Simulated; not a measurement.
NbRu:

```
Ru Nb
1.0
     3.00000    0.00000    0.00000
     0.00000    3.00000    0.00000
     0.00000    0.00000    3.38000
Ru Nb
1 1
Direct
  0.50000 0.50000 0.50000
  0.00000 0.00000 0.00000
```

Base run:

```yaml
Program: an electronic-structure code
Functional: r2SCAN
Potentials_or_basis: built-in PAW
Cutoff: "500 eV (not typed: the program's choice for these potentials)"
k_mesh: 9 × 9 × 8
Occupations: fermi-dirac, width 0.05 eV
Spin: no spin polarisation
```

Its results: band gap on the k mesh none (metal or under the smearing width); pressure 9.8 GPa.

Problem. After a change of settings the same cell gave: band gap on the k mesh none (metal or under the smearing width); pressure 4.7 GPa. Which change was it?
A. functional from r2SCAN to HSE06; cutoff from 500 eV (not typed: the program's choice for these potentials) to 420 eV (not typed: the program's choice for these potentials); k mesh from 9 × 9 × 8 to 5 × 5 × 5
B. spin from no spin polarisation to spin-orbit coupling, no magnetisation; potential files from those of the base run to others of the same set
C. functional from r2SCAN to LDA; cutoff from 500 eV (not typed: the program's choice for these potentials) to 420 eV (not typed: the program's choice for these potentials); k mesh from 9 × 9 × 8 to 5 × 5 × 5
D. functional from r2SCAN to r2SCAN0; k mesh from 9 × 9 × 8 to 5 × 5 × 5

Solution. D.

Caveats: some runs use coarse meshes; the PAW data sets come from PBE, with cores solved anew for the run's functional, which leaves a small shift of forces and pressure; the density of states is complete only up to the lowest level of the last band computed (some runs); the thresholds are loose for stress (some runs).

Time and hardware: 8 timed runs behind this (inputs of 2 atoms) took 0.52 to 12 s of wall time each (median 4 s), on 2 threads of AMD EPYC 9R45 (Zen 5). Among them: r2SCAN band structure, 1.9 s; r2SCAN band structure with spin-orbit coupling, 11 s. Launch command: `dft run input.yaml --threads 2 --pin off --max-ram 5632MiB --backend cpu --events-out ev --progress --plain --runs-dir out`. This isn't a like-for-like benchmark. The hosts were shared, so the times are rough. The program was a development build.
